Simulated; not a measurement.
# SnS2: under pressure, part 2 of 2

Aim: for SnS2, follow cell and modes under pressure.

DFT PBE+D3(BJ), scalar-relativistic, plane waves, PAW.

## 3. Relaxing again at 40 GPa, on a finer mesh

What is minimised here is the enthalpy; the energy can go up as the cell is squeezed.

File input.yaml:

```yaml
crystal:
  lattice:
    - [3.3956666339, 0.0, 0.0]
    - [-1.6978333169, 2.9407335677, 0.0]
    - [0.0, 0.0, 4.6861393426]
  atoms:
    - { symbol: Sn, position: [0.0, 0.0, 0.0] }
    - { symbol: S, position: [0.6666666667, 0.3333333333, 0.3086250343] }
    - { symbol: S, position: [0.3333333333, 0.6666666667, 0.6913749657] }
basis:
  ecutwfc: 420
kpoints:
  mp_grid: { grid: [12, 12, 10] }
hamiltonian:
  xc: pbe
  dispersion: d3bj
scf:
  occupations: { method: fermi_dirac, width: 0.15 }
output:
  forces: true
  stress: true
  eigenvalues: true
relax:
  adjacent_minimum: "off"
  f_tol: 0.001
  max_steps: 60
  cell: { stress_tol: 0.02, p_target: 40.0 }
```

Started as:

```console
$ dft run input.yaml --threads 1 --pin off --max-ram 3072MiB --backend cpu --events-out ev --progress --plain --runs-dir out
```

The log of the run:

```text
Warning: RAYON_NUM_THREADS=1 ignored (pool sized by the plan → 1); use --threads N
Engine: dft, x86_64-unknown-linux-gnu
Pseudopotentials: kind: paw
Pseudopotential: Sn, paw, valence charge 14, recommended cutoff 420 eV (normal), Sn.paw
Pseudopotential: S, paw, valence charge 6, recommended cutoff 420 eV (normal), S.paw
Functional definition: PBE
  parameter kappa = 0.804
  parameter beta = 0.06672455060314922
  exchange = pbe_x(kappa = kappa, mu = beta*pi^2/3)
  correlation = pbe_c(beta = beta)
Crystal: 3 atoms, lattice volume = 46.795 Å³
Basis set: ecut = 420 eV, 915 PW (Γ), exchange–correlation on 48×48×64 points (8 copies of the dense FFT grid, shifted against one another)
Bands: 17, of which v1, the nominal top of the filled ones, is band 13 counted from 1 (12 counted from 0)
Symmetry: 12 space group operations
Space group: P-3m1 (ITA 164), of the structure as read, at distance tolerance 3.6e-5 Å
k-points: 162 of 1440
Non-local potential: Sn, projectors of the file, l = 0: 2, l = 1: 2, l = 2: 2, l = 3: 2
Non-local potential: S, projectors of the file, l = 0: 2, l = 1: 2, l = 2: 2
PAW form: soft (Blöchl's): semilocal exchange-correlation on the pseudo side does not see the compensation charge
PAW one-centre angular grid: Sn, 590 points (default); XC on 64 Gauss nodes
PAW one-centre angular grid: S, 110 points (default); XC on 64 Gauss nodes
Initial density: superposition of atomic densities (neutral atoms: chi_scale 0, normalization atom), corrected by the library's trained network
Initial wavefunctions: pseudopotential atomic-orbital guess
Functional: x = pbe(κ = 0.804, μ = 0.2195149727645171), c = pbe(β = 0.06672455060314922)
SCF iter   1: F=—  HF=-7828.749461 eV  |F-HF|=—  |Δ(HF+E_count)|=         —  Δρ=3.79e-3  dr2=9.48e-3  ethr=1.77e-3  ⟨swp⟩=5.6  Hψ=15043  notcnv=0
preconditioner: auto → none  [metal: Δε(μ)=0.020 eV  Ē_g=17.028 eV  σ=0.150 eV  W_gap=0.03  n_scr=8 (ndim 8)  ℏωp=27.7 eV  f_vac=0.000  D(μ)=0.33/eV (n_scr^D=0)  sad-step TF]
SCF iter   2: F=—  HF=-7828.744870 eV  |F-HF|=—  |Δ(HF+E_count)|=   4.59e-3  Δρ=2.46e-3  dr2=5.03e-3  ethr=3.65e-5  ⟨swp⟩=1.2  Hψ=4296  notcnv=0
SCF iter   3: F=—  HF=-7828.744264 eV  |F-HF|=—  |Δ(HF+E_count)|=   6.07e-4  Δρ=1.33e-3  dr2=1.32e-3  ethr=1.94e-5  ⟨swp⟩=2.7  Hψ=4761  notcnv=0
SCF iter   4: F=—  HF=-7828.743766 eV  |F-HF|=—  |Δ(HF+E_count)|=   4.97e-4  Δρ=2.79e-4  dr2=3.50e-5  ethr=5.08e-6  ⟨swp⟩=2.9  Hψ=4759  notcnv=0
SCF iter   5: F=—  HF=-7828.743758 eV  |F-HF|=—  |Δ(HF+E_count)|=   8.50e-6  Δρ=9.91e-5  dr2=5.46e-6  ethr=1.35e-7  ⟨swp⟩=2.0  Hψ=4864  notcnv=0
SCF iter   6: F=—  HF=-7828.743759 eV  |F-HF|=—  |Δ(HF+E_count)|=   7.78e-7  Δρ=2.47e-5  dr2=2.45e-7  ethr=2.10e-8  ⟨swp⟩=2.1  Hψ=3803  notcnv=0
SCF iter   7: F=-7828.743758 eV  HF=-7828.743759 eV  |F-HF|=8.13e-9  |Δ(HF+E_count)|=   4.34e-8  Δρ=5.78e-6  dr2=1.21e-8  ethr=3.85e-10  ⟨swp⟩=5.6  Hψ=12692  notcnv=0
SCF 1 converged in 7 iterations: F = -7828.743758 eV  dr2 = 1.21e-8
relax step   1: F+E_penalty+E_count = -7828.74375850 eV  Δ(F+E_penalty+E_count) = +0.000e0 eV  max|allowed force component| = 2.192e-1 eV/Å  Δτ_max = 0.0000 Å  P = +39.776 GPa  Ω = 46.795 Å³  (7 SCF iters, dr2 threshold 1.00e-7 eV, accepted)
Crystal: 3 atoms, lattice volume = 46.496 Å³
Initial density: handed on by an earlier stage of this run
Initial wavefunctions: those handed on with the density
iter 1 solved again at ethr=3.34e-6 eV; its pass at ethr=3.10e-3 eV (dr2=8.68e-4 eV) is discarded
SCF iter   1: F=—  HF=-7828.672609 eV  |F-HF|=—  |Δ(HF+E_count)|=         —  Δρ=1.28e-3  dr2=8.56e-4  ethr=3.34e-6  ⟨swp⟩=2.2  Hψ=17497  notcnv=0
preconditioner: auto → none  [metal: Δε(μ)=0.148 eV  Ē_g=17.005 eV  σ=0.150 eV  W_gap=0.24  n_scr=8 (ndim 8)  ℏωp=27.8 eV  f_vac=0.000  D(μ)=0.36/eV (n_scr^D=0)]
SCF iter   2: F=—  HF=-7828.672390 eV  |F-HF|=—  |Δ(HF+E_count)|=   2.19e-4  Δρ=5.38e-4  dr2=8.89e-5  ethr=3.29e-6  ⟨swp⟩=2.0  Hψ=3567  notcnv=0
SCF iter   3: F=—  HF=-7828.672401 eV  |F-HF|=—  |Δ(HF+E_count)|=   1.09e-5  Δρ=1.83e-4  dr2=1.64e-5  ethr=3.42e-7  ⟨swp⟩=2.0  Hψ=3774  notcnv=0
SCF iter   4: F=—  HF=-7828.672400 eV  |F-HF|=—  |Δ(HF+E_count)|=   1.31e-6  Δρ=4.99e-5  dr2=7.07e-7  ethr=6.29e-8  ⟨swp⟩=2.0  Hψ=3592  notcnv=0
iter 5 did not close the SCF: its close was put off for the readings that it lacked (scf_convergence_deferred on its scf_iter line)
SCF iter   5: F=-7828.672400 eV  HF=-7828.672400 eV  |F-HF|=2.71e-9  |Δ(HF+E_count)|=   1.87e-7  Δρ=8.97e-6  dr2=2.09e-8  ethr=2.72e-9  ⟨swp⟩=2.0  Hψ=3727  notcnv=0
SCF iter   6: F=-7828.672400 eV  HF=-7828.672400 eV  |F-HF|=3.38e-10  |Δ(HF+E_count)|=   7.05e-9  Δρ=1.30e-6  dr2=3.82e-10  ethr=8.06e-11  ⟨swp⟩=2.2  Hψ=10049  notcnv=0
SCF 2 converged in 6 iterations: F = -7828.672400 eV  dr2 = 3.82e-10
relax step   2: F+E_penalty+E_count = -7828.67240027 eV  Δ(F+E_penalty+E_count) = +7.136e-2 eV  max|allowed force component| = 7.158e-3 eV/Å  Δτ_max = 0.0143 Å  P = +40.394 GPa  Ω = 46.496 Å³  energy of the carried Pulay correction = +1.816e-4 eV  (6 SCF iters, dr2 threshold 3.00e-7 eV, accepted)
Crystal: 3 atoms, lattice volume = 46.683 Å³
iter 1 solved again at ethr=5.61e-7 eV; its pass at ethr=3.10e-3 eV (dr2=1.46e-4 eV) is discarded
SCF iter   1: F=—  HF=-7828.719106 eV  |F-HF|=—  |Δ(HF+E_count)|=         —  Δρ=4.49e-4  dr2=1.39e-4  ethr=5.61e-7  ⟨swp⟩=2.4  Hψ=17296  notcnv=0
preconditioner: auto → none  [metal: Δε(μ)=0.131 eV  Ē_g=16.974 eV  σ=0.150 eV  W_gap=0.22  n_scr=8 (ndim 8)  ℏωp=27.7 eV  f_vac=0.000  D(μ)=0.37/eV (n_scr^D=0)]
SCF iter   2: F=—  HF=-7828.719093 eV  |F-HF|=—  |Δ(HF+E_count)|=   1.37e-5  Δρ=1.73e-4  dr2=2.02e-5  ethr=5.36e-7  ⟨swp⟩=2.0  Hψ=3706  notcnv=0
SCF iter   3: F=—  HF=-7828.719089 eV  |F-HF|=—  |Δ(HF+E_count)|=   3.95e-6  Δρ=8.35e-5  dr2=2.07e-6  ethr=7.76e-8  ⟨swp⟩=2.0  Hψ=3571  notcnv=0
iter 4 did not close the SCF: its close was put off for the readings that it lacked (scf_convergence_deferred on its scf_iter line)
SCF iter   4: F=-7828.719089 eV  HF=-7828.719089 eV  |F-HF|=2.87e-8  |Δ(HF+E_count)|=   1.04e-7  Δρ=2.18e-5  dr2=1.25e-7  ethr=7.98e-9  ⟨swp⟩=2.6  Hψ=4088  notcnv=0
iter 5 did not close the SCF: its close was put off for the readings that it lacked (scf_convergence_deferred on its scf_iter line)
SCF iter   5: F=-7828.719089 eV  HF=-7828.719089 eV  |F-HF|=3.13e-10  |Δ(HF+E_count)|=   4.08e-8  Δρ=2.04e-6  dr2=1.45e-9  ethr=4.82e-10  ⟨swp⟩=2.6  Hψ=4124  notcnv=0
SCF iter   6: F=-7828.719089 eV  HF=-7828.719089 eV  |F-HF|=7.28e-12  |Δ(HF+E_count)|=  5.97e-10  Δρ=2.29e-7  dr2=1.93e-11  ethr=5.56e-12  ⟨swp⟩=1.1  Hψ=7559  notcnv=0
SCF 3 converged in 6 iterations: F = -7828.719089 eV  dr2 = 1.93e-11
relax step   3: F+E_penalty+E_count = -7828.71908881 eV  Δ(F+E_penalty+E_count) = -4.669e-2 eV  max|allowed force component| = 2.790e-2 eV/Å  Δτ_max = 0.0010 Å  P = +39.404 GPa  Ω = 46.683 Å³  energy of the carried Pulay correction = +6.789e-5 eV  (6 SCF iters, dr2 threshold 3.00e-7 eV, accepted)
Crystal: 3 atoms, lattice volume = 46.599 Å³
iter 1 solved again at ethr=6.46e-8 eV; its pass at ethr=3.10e-3 eV (dr2=1.68e-5 eV) is discarded
SCF iter   1: F=—  HF=-7828.698603 eV  |F-HF|=—  |Δ(HF+E_count)|=         —  Δρ=2.19e-4  dr2=2.06e-5  ethr=6.46e-8  ⟨swp⟩=3.2  Hψ=17838  notcnv=0
preconditioner: auto → none  [metal: Δε(μ)=0.135 eV  Ē_g=16.987 eV  σ=0.150 eV  W_gap=0.22  n_scr=8 (ndim 8)  ℏωp=27.7 eV  f_vac=0.000  D(μ)=0.36/eV (n_scr^D=0)]
SCF iter   2: F=—  HF=-7828.698623 eV  |F-HF|=—  |Δ(HF+E_count)|=   2.06e-5  Δρ=8.84e-5  dr2=3.28e-6  ethr=6.46e-8  ⟨swp⟩=2.6  Hψ=3946  notcnv=0
SCF iter   3: F=—  HF=-7828.698623 eV  |F-HF|=—  |Δ(HF+E_count)|=   2.96e-7  Δρ=2.46e-5  dr2=5.88e-7  ethr=1.26e-8  ⟨swp⟩=2.0  Hψ=3596  notcnv=0
iter 4 did not close the SCF: its close was put off for the readings that it lacked (scf_convergence_deferred on its scf_iter line)
SCF iter   4: F=-7828.698623 eV  HF=-7828.698623 eV  |F-HF|=7.00e-9  |Δ(HF+E_count)|=   1.21e-7  Δρ=8.32e-6  dr2=1.77e-8  ethr=2.26e-9  ⟨swp⟩=2.0  Hψ=3638  notcnv=0
iter 5 did not close the SCF: its close was put off for the readings that it lacked (scf_convergence_deferred on its scf_iter line)
SCF iter   5: F=-7828.698623 eV  HF=-7828.698623 eV  |F-HF|=8.73e-11  |Δ(HF+E_count)|=   8.87e-9  Δρ=8.60e-7  dr2=2.27e-10  ethr=6.79e-11  ⟨swp⟩=2.1  Hψ=3745  notcnv=0
SCF iter   6: F=-7828.698623 eV  HF=-7828.698623 eV  |F-HF|=0.00e0  |Δ(HF+E_count)|=  1.36e-10  Δρ=2.12e-7  dr2=1.15e-11  ethr=1.00e-12  ⟨swp⟩=1.0  Hψ=8262  notcnv=0
SCF 4 converged in 6 iterations: F = -7828.698623 eV  dr2 = 1.15e-11
relax step   4: F+E_penalty+E_count = -7828.69862289 eV  Δ(F+E_penalty+E_count) = +2.047e-2 eV  max|allowed force component| = 1.754e-3 eV/Å  Δτ_max = 0.0003 Å  P = +39.890 GPa  Ω = 46.599 Å³  energy of the carried Pulay correction = +1.185e-4 eV  (6 SCF iters, dr2 threshold 3.00e-7 eV, accepted)
Crystal: 3 atoms, lattice volume = 46.572 Å³
iter 1 solved again at ethr=3.40e-8 eV; its pass at ethr=3.10e-3 eV (dr2=8.83e-6 eV) is discarded
SCF iter   1: F=—  HF=-7828.691849 eV  |F-HF|=—  |Δ(HF+E_count)|=         —  Δρ=1.67e-4  dr2=9.81e-6  ethr=3.40e-8  ⟨swp⟩=3.0  Hψ=18251  notcnv=0
preconditioner: auto → none  [metal: Δε(μ)=0.129 eV  Ē_g=16.989 eV  σ=0.150 eV  W_gap=0.21  n_scr=8 (ndim 8)  ℏωp=27.7 eV  f_vac=0.000  D(μ)=0.37/eV (n_scr^D=0)]
SCF iter   2: F=—  HF=-7828.691875 eV  |F-HF|=—  |Δ(HF+E_count)|=   2.64e-5  Δρ=7.40e-5  dr2=1.55e-6  ethr=3.40e-8  ⟨swp⟩=2.1  Hψ=3589  notcnv=0
SCF iter   3: F=—  HF=-7828.691875 eV  |F-HF|=—  |Δ(HF+E_count)|=   8.20e-9  Δρ=2.34e-5  dr2=3.52e-7  ethr=5.97e-9  ⟨swp⟩=2.1  Hψ=3698  notcnv=0
iter 4 did not close the SCF: its close was put off for the readings that it lacked (scf_convergence_deferred on its scf_iter line)
SCF iter   4: F=-7828.691875 eV  HF=-7828.691875 eV  |F-HF|=1.95e-9  |Δ(HF+E_count)|=   5.48e-8  Δρ=5.47e-6  dr2=6.60e-9  ethr=1.36e-9  ⟨swp⟩=2.0  Hψ=3592  notcnv=0
iter 5 did not close the SCF: its close was put off for the readings that it lacked (scf_convergence_deferred on its scf_iter line)
SCF iter   5: F=-7828.691875 eV  HF=-7828.691875 eV  |F-HF|=1.17e-10  |Δ(HF+E_count)|=   2.87e-9  Δρ=9.70e-7  dr2=2.34e-10  ethr=2.54e-11  ⟨swp⟩=2.0  Hψ=3758  notcnv=0
SCF iter   6: F=-7828.691875 eV  HF=-7828.691875 eV  |F-HF|=5.46e-12  |Δ(HF+E_count)|=  1.55e-10  Δρ=1.19e-7  dr2=2.95e-12  ethr=1.00e-12  ⟨swp⟩=1.0  Hψ=8408  notcnv=0
SCF 5 converged in 6 iterations: F = -7828.691875 eV  dr2 = 2.95e-12
relax step   5: F+E_penalty+E_count = -7828.69187540 eV  Δ(F+E_penalty+E_count) = +6.747e-3 eV  max|allowed force component| = 4.180e-3 eV/Å  Δτ_max = 0.0008 Å  P = +40.022 GPa  Ω = 46.572 Å³  energy of the carried Pulay correction = +1.352e-4 eV  (6 SCF iters, dr2 threshold 1.13e-7 eV, accepted)
Crystal: 3 atoms, lattice volume = 46.573 Å³
iter 1 solved again at ethr=8.48e-9 eV; its pass at ethr=3.10e-3 eV (dr2=2.20e-6 eV) is discarded
SCF iter   1: F=—  HF=-7828.692131 eV  |F-HF|=—  |Δ(HF+E_count)|=         —  Δρ=7.30e-5  dr2=2.24e-6  ethr=8.48e-9  ⟨swp⟩=3.0  Hψ=18075  notcnv=0
preconditioner: auto → none  [metal: Δε(μ)=0.127 eV  Ē_g=16.987 eV  σ=0.150 eV  W_gap=0.21  n_scr=8 (ndim 8)  ℏωp=27.7 eV  f_vac=0.000  D(μ)=0.37/eV (n_scr^D=0)]
SCF iter   2: F=—  HF=-7828.692160 eV  |F-HF|=—  |Δ(HF+E_count)|=   2.86e-5  Δρ=3.17e-5  dr2=3.28e-7  ethr=8.48e-9  ⟨swp⟩=2.0  Hψ=3672  notcnv=0
SCF iter   3: F=—  HF=-7828.692160 eV  |F-HF|=—  |Δ(HF+E_count)|=   2.53e-8  Δρ=1.46e-5  dr2=5.36e-8  ethr=1.26e-9  ⟨swp⟩=2.0  Hψ=3523  notcnv=0
iter 4 did not close the SCF: its close was put off for the readings that it lacked (scf_convergence_deferred on its scf_iter line)
SCF iter   4: F=-7828.692160 eV  HF=-7828.692160 eV  |F-HF|=3.29e-10  |Δ(HF+E_count)|=   3.43e-9  Δρ=2.12e-6  dr2=8.68e-10  ethr=2.06e-10  ⟨swp⟩=2.3  Hψ=3756  notcnv=0
iter 5 did not close the SCF: its close was put off for the readings that it lacked (scf_convergence_deferred on its scf_iter line)
SCF iter   5: F=-7828.692160 eV  HF=-7828.692160 eV  |F-HF|=0.00e0  |Δ(HF+E_count)|=  4.51e-10  Δρ=3.78e-7  dr2=4.00e-11  ethr=3.34e-12  ⟨swp⟩=2.4  Hψ=4412  notcnv=0
SCF iter   6: F=-7828.692160 eV  HF=-7828.692160 eV  |F-HF|=9.09e-13  |Δ(HF+E_count)|=  6.37e-12  Δρ=4.38e-8  dr2=4.02e-13  ethr=1.00e-12  ⟨swp⟩=2.3  Hψ=8252  notcnv=0
SCF 6 converged in 6 iterations: F = -7828.692160 eV  dr2 = 4.02e-13
relax step   6: F+E_penalty+E_count = -7828.69215978 eV  Δ(F+E_penalty+E_count) = -2.844e-4 eV  max|allowed force component| = 2.087e-4 eV/Å  Δτ_max = 0.0005 Å  P = +40.001 GPa  Ω = 46.573 Å³  energy of the carried Pulay correction = +1.345e-4 eV  (6 SCF iters, dr2 threshold 3.07e-9 eV, accepted)
Initial wavefunctions: pseudopotential atomic-orbital guess (no wavefunctions were taken with the density)
iter 1 solved again at ethr=5.98e-7 eV; its pass at ethr=3.10e-3 eV (dr2=1.56e-4 eV) is discarded
SCF iter   1: F=—  HF=-7828.692003 eV  |F-HF|=—  |Δ(HF+E_count)|=         —  Δρ=7.61e-6  dr2=6.16e-9  ethr=5.98e-7  ⟨swp⟩=2.5  Hψ=21598  notcnv=0
eigensolver tolerance schedule: the retry pair's looser diagonalisation over-reported the residual by 25265.75 of it (diagonalisation noise at an unbounded share of the residual, at the tolerance the schedule requests for it); recorded, not acted on — ethr = c·dr2/N_el stays at c = 1.0e-1
SCF iter   2: F=—  HF=-7828.692032 eV  |F-HF|=—  |Δ(HF+E_count)|=   2.90e-5  Δρ=4.06e-6  dr2=4.51e-9  ethr=2.37e-11  ⟨swp⟩=3.9  Hψ=7264  notcnv=0
SCF iter   3: F=—  HF=-7828.692032 eV  |F-HF|=—  |Δ(HF+E_count)|=   1.29e-9  Δρ=2.22e-6  dr2=5.51e-10  ethr=1.74e-11  ⟨swp⟩=2.0  Hψ=3495  notcnv=0
SCF iter   4: F=—  HF=-7828.692032 eV  |F-HF|=—  |Δ(HF+E_count)|=  9.95e-10  Δρ=4.74e-7  dr2=1.21e-10  ethr=2.12e-12  ⟨swp⟩=2.0  Hψ=4053  notcnv=0
SCF iter   5: F=—  HF=-7828.692032 eV  |F-HF|=—  |Δ(HF+E_count)|=  1.09e-11  Δρ=1.68e-7  dr2=2.53e-11  ethr=1.00e-12  ⟨swp⟩=2.0  Hψ=3532  notcnv=0
SCF iter   6: F=-7828.692032 eV  HF=-7828.692032 eV  |F-HF|=3.64e-12  |Δ(HF+E_count)|=  6.37e-12  Δρ=5.15e-8  dr2=1.52e-12  ethr=1.00e-12  ⟨swp⟩=5.0  Hψ=12454  notcnv=0
SCF 7 converged in 6 iterations: F = -7828.692032 eV  dr2 = 1.52e-12
relax step   7: F+E_penalty+E_count = -7828.69203193 eV  Δ(F+E_penalty+E_count) = +1.279e-4 eV  max|allowed force component| = 3.008e-4 eV/Å  Δτ_max = 0.0000 Å  P = +39.998 GPa  Ω = 46.573 Å³  stress off target by 6.51e-3 GPa  SCF on the basis re-selected at this cell (its energy is not comparable with the rows above)  (6 SCF iters)
basis re-selected at this cell: Δ(F+E_penalty+E_count) = +1.279e-4 eV, ΔP = -0.003 GPa vs the last step (what re-selecting the basis moved, of the pressure what is left beyond the Pulay correction that the steps carried, after the strain that the cell walked since its last selection, with what the two solves' SCF thresholds leave and, on support functions, any second-order correction that the steps lacked; it is no measure of the basis error at this ecutwfc). This SCF's stress stands 6.51e-3 GPa from its target on what of the cell is left free (relax.cell.stress_tol is 2.00e-2 GPa) and its largest allowed force component is 3.01e-4 eV/Å (relax.f_tol is 1.00e-3 eV/Å): within both
SCF converged after 6 iterations
Free energy (F): -7828.692032 eV
Harris-Foulkes:  -7828.692032 eV  (|F-HF|=3.64e-12)
Internal energy: -7828.662841 eV  (E = F + TS)
E sigma→0 (E₀):  -7828.677437 eV
Entropy (-TS):   -0.029191 eV (-9.730 meV/atom)
Fermi energy:    13.980822 eV
--- Per-component energies (eV) ---
  E_band       = 24.987117
  E_kinetic    = 418.026288
  E_local      = -940.082246  (includes V_loc(G=0)·N_el)
  E_nonlocal   = 28.632645
  E_hartree    = 585.859047
  E_xc         = -582.118113
  E_vxc        = -278.724689  (∫ρ·V_xc dr)
  E_paw        = -5343.345702  (= ΣΔE_a)
  E_vpaw       = -374.582949  (= ΣTr[D̂ρ^β])
  E_aug_tail   = 0.000003  (compensation charges beyond the density's cutoff)
  E_ewald      = -1994.171300
  E_disp       = -1.463463  (pairwise vdW)
  E_smearing   = -0.029191  (= −TS)
  E_closure    = 0.000000  (closes the sum)
  Σ components = -7828.692032   (vs F -7828.692032, Δ=0.00e0)
--- Forces (eV/Å), atoms counted from 1 ---
  atom   1  Sn     0.00000000    -0.00000000     0.00000000
  atom   2  S     -0.00000000     0.00000000     0.00030084
  atom   3  S      0.00000000    -0.00000000    -0.00030084
  max |Σ_I F_I| component: 3.70e-17 eV/Å
--- Stress (GPa, compression-positive) ---
       40.000737       0.000000       0.000000
        0.000000      40.000737       0.000000
        0.000000       0.000000      39.993486
  P = ⅓ Tr σ = 39.9983 GPa (399.983 kbar)
--- Band table (eV; the first three rows and the last of 162) ---
  k-point 0: bands = ["-8.3903", "-8.3903", "-8.3163", "-8.2459", "-8.2459", "-3.6898", "0.7338", "4.6434", "11.2471", "11.2471", "11.9866", "11.9866", "13.7302", "16.0288", "16.4974", "19.0613", "19.0613"]
  k-point 1: bands = ["-8.3903", "-8.3903", "-8.3156", "-8.2461", "-8.2461", "-3.6292", "0.4595", "4.9963", "11.2085", "11.2085", "12.0665", "12.0665", "13.4475", "15.9342", "16.8312", "18.8534", "18.8534"]
  k-point 2: bands = ["-8.3903", "-8.3903", "-8.3137", "-8.2464", "-8.2464", "-3.4477", "-0.1641", "5.8524", "11.1312", "11.1312", "12.2572", "12.2572", "12.7117", "16.0175", "17.3510", "18.3938", "18.3938"]
  k-point 161: bands = ["-8.4568", "-8.4568", "-8.2540", "-8.2540", "-8.1971", "0.4533", "0.4533", "5.0468", "6.1046", "6.1046", "6.5707", "13.6799", "13.6799", "17.9635", "17.9635", "18.0082", "19.1418"]
--- Relaxed structure (6 steps of the walk, 6 accepted, 1 SCFs on fresh bases) ---
  F+E_penalty+E_count = -7828.69203193 eV   max|allowed force component| = 3.008e-4 eV/Å   (the final SCF, on the basis selected at the relaxed cell)
  cell:  # Å, volume = 46.5732 Å³
    - [3.3960704816013867, -2.887094155151673e-11, 1.0155430282029402e-32]
    - [-1.6980352407756905, 2.9410833101236893, -1.0946139909836827e-32]
    - [1.669155169242728e-32, -2.7562713915363276e-33, 4.66286129771467]
  atoms:
    - { symbol: Sn, position: [1.7952646416729374e-34, 3.411014597715485e-35, -1.412758712411217e-35] }
    - { symbol: S, position: [0.6666666666666666, 0.33333333333333337, 0.3120644206991341] }
    - { symbol: S, position: [0.3333333333333333, 0.6666666666666666, 0.6879355793008658] }
```

Wall time 35 s (1 thread of Intel Xeon Platinum 8488C (Sapphire Rapids), shared host); peak memory 0.48 GiB.

Step by step:

| step | energy from step 1 (eV/cell) | largest force component (eV/Å) | pressure (GPa) | volume (Å³) |
| --- | --- | --- | --- | --- |
| 1 | 0.0000 | 0.2192 | 39.78 | 46.79 |
| 2 | 0.0714 | 0.0072 | 40.39 | 46.50 |
| 3 | 0.0247 | 0.0279 | 39.40 | 46.68 |
| 4 | 0.0451 | 0.0018 | 39.89 | 46.60 |
| 5 | 0.0519 | 0.0042 | 40.02 | 46.57 |
| 6 | 0.0516 | 0.0002 | 40.00 | 46.57 |
| 7 | 0.0517 | 0.0003 | 40.00 | 46.57 |

Step 1 is the start. Step 7 repeats the geometry before it on a plane-wave basis chosen anew for that cell, so its energy need not be comparable with the rows above.

«Before» is this run's own start.

|  | before | after | change |
| --- | --- | --- | --- |
| a (Å) | 3.396 | 3.396 | 0.0 % |
| b (Å) | 3.396 | 3.396 | 0.0 % |
| c (Å) | 4.686 | 4.663 | -0.5 % |
| volume (Å³/atom) | 15.60 | 15.52 | -0.5 % |
| shortest distance (Å) | 2.436 | 2.442 | +0.2 % |
| space group (0.01 Å) | P-3m1 | P-3m1 | same |

The run keeps the 12 symmetry operations of the start, so it could not have lowered the symmetry.

## 4. Phonons at Γ at 40 GPa

File input.yaml:

```yaml
crystal:
  lattice:
    - [3.3960704816, 0.0, 0.0]
    - [-1.6980352408, 2.9410833101, 0.0]
    - [0.0, 0.0, 4.6628612977]
  atoms:
    - { symbol: Sn, position: [0.0, 0.0, 0.0] }
    - { symbol: S, position: [0.6666666667, 0.3333333333, 0.3120644207] }
    - { symbol: S, position: [0.3333333333, 0.6666666667, 0.6879355793] }
basis:
  ecutwfc: 420
kpoints:
  mp_grid: { grid: [12, 12, 10] }
hamiltonian:
  xc: pbe
  dispersion: d3bj
scf:
  occupations: { method: fermi_dirac, width: 0.15 }
output:
  eigenvalues: true
phonons:
  method: dfpt
  eigenvectors: true
```

Started as:

```console
$ dft run input.yaml --threads 1 --pin off --max-ram 3072MiB --backend cpu --events-out ev --progress --plain --runs-dir out
```

The log of the run, cut to the lines that bear on the results:

```text
Warning: RAYON_NUM_THREADS=1 ignored (pool sized by the plan → 1); use --threads N
[...]
Pseudopotentials: kind: paw
Pseudopotential: Sn, paw, valence charge 14, recommended cutoff 420 eV (normal), Sn.paw
Pseudopotential: S, paw, valence charge 6, recommended cutoff 420 eV (normal), S.paw
Functional definition: PBE
[...]
Crystal: 3 atoms, lattice volume = 46.573 Å³
[...]
  pairwise dispersion correction: d3bj (s6 = 1.0, s8 = 0.7875, a1 = 0.4289, a2_bohr = 4.4407), with the weights of each atom's references fixed at the reference crystal's, and the forces and stress that the weights' published response gives there kept as a pressure on the atom's counted [...]
  ASR residual per site (eV/Å²): 1.09e-4 7.12e-5 7.12e-5
  Γ frequencies (cm⁻¹): 0.00 0.00 0.00 282.06 282.06 346.26 346.26 385.78 386.00
  non-analytic LO–TO correction: not included (Born effective charges unavailable; polar crystals: no LO–TO splitting at Γ)
```

Run time: 85 s. Hardware: 1 thread of Intel Xeon Platinum 8488C (Sapphire Rapids), shared host; peak memory 1.3 GiB.

The optical modes at Γ, the three translations left out (i: imaginary):

```tsv
cm⁻¹	meV	modes
282	35.0	2
346	42.9	2
386	47.8	1
386	47.9	1
```

## 5. The pressures side by side

– marks what wasn't computed in this session; modes, where two pressures or more have them, stand by rank, without the LO field. With fixed occupations a gap that closes under pressure can go unseen.

|  | 0 GPa | 40 GPa |
| --- | --- | --- |
| volume (Å³/atom) | 22.57 | 15.52 |
| gap on the mesh (eV) | 1.25 | 0.00 |

## 6. Outcome

The summary covers parts 1 to 2.

| quantity | value |
| --- | --- |
| optical modes at Γ at 40 GPa | 282 to 386 cm⁻¹ |
| volume at 40 GPa | 0.688 of that at rest |

In words: All optical modes at Γ at 40 GPa are real, so no distortion that keeps the cell lowers the energy to second order; that says nothing of other wave vectors. At 40 GPa the volume is 31.2 % smaller. The gap on the mesh closes. Other phases may be more stable at such pressures. In a metal such response values depend on mesh and smearing, which were not converged here.

These are semilocal Kohn-Sham gaps, which aren't the measured quantity. Such gaps usually fall short of the measured ones.
